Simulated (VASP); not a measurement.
A run of VASP 6.6.1 is set up as follows.

File INCAR:

```
SYSTEM = MnBr2
  ALGO = Normal
  EDIFF = 1E-6
  ENCUT = 520
  GGA = PE
  ISIF = 2
  ISMEAR = 0
  ISPIN = 2
  LASPH = .TRUE.
  LCHARG = .TRUE.
  LDAU = .TRUE.
  LDAUJ = 0 0
  LDAUL = 2 -1
  LDAUPRINT = 1
  LDAUTYPE = 2
  LDAUU = 8 0
  LELF = .TRUE.
  LMAXMIX = 4
  LORBIT = 11
  LREAL = .FALSE.
  LVHAR = .TRUE.
  LWAVE = .FALSE.
  MAGMOM = 5 0 0
  NBANDS = 24
  NELM = 150
  PREC = Accurate
  SIGMA = 0.05
```

KPOINTS

```
k-points
0
G
  6 6 3
  0 0 0
```

File POSCAR:

```
MnBr2
1.0
    3.8200014300      0.0000000000      0.0000000000
   -1.9100007100      3.3082182800      0.0000000000
    0.0000000000      0.0000000000      6.1900002400
Mn Br
1 2
Direct
    0.0000000000      0.0000000000      0.0000000000
    0.3333333333      0.6666666667      0.2500000000
    0.6666666667      0.3333333333      0.7500000000
```

Potentials or basis: VASP PAW PBE potentials, release 64 (Mn_pv, Br).

The run is started by

```sh
$ cat potpaw_PBE.64/Mn_pv/POTCAR potpaw_PBE.64/Br/POTCAR > POTCAR
$ mpirun -np 1 vasp_std > vasp.out
```

Question: Estimate the site moments.

Answer: Mn +4.72; Br +0.02 μB.

Question: What does it give for the band gap on the k mesh?

Answer: 3.70 eV, indirect (least direct gap 3.81 eV).

Question: What does it give for the largest force?

Answer: 0.118 eV/Å.

Question: Predict the net moment.

Answer: 5.00 μB per cell.

Eigenvalues of the final occupation matrices:
```csv
site,spin,trace,eigenvalues
site 1 d,1,4.79,0.95 0.95 0.95 0.97 0.97
site 1 d,2,0.12,0.01 0.01 0.01 0.05 0.05
```

Caveat: an odd mesh through Γ misses points on the zone boundary, where band edges often lie; the cell's inner coordinates are idealised or old, which leaves forces on the atoms.

The PBE+U single point behind this (3 atoms in its input) took 88 s of wall time on one MPI rank of AMD EPYC 7R43 (Zen 3). The host was shared, so the time is rough.
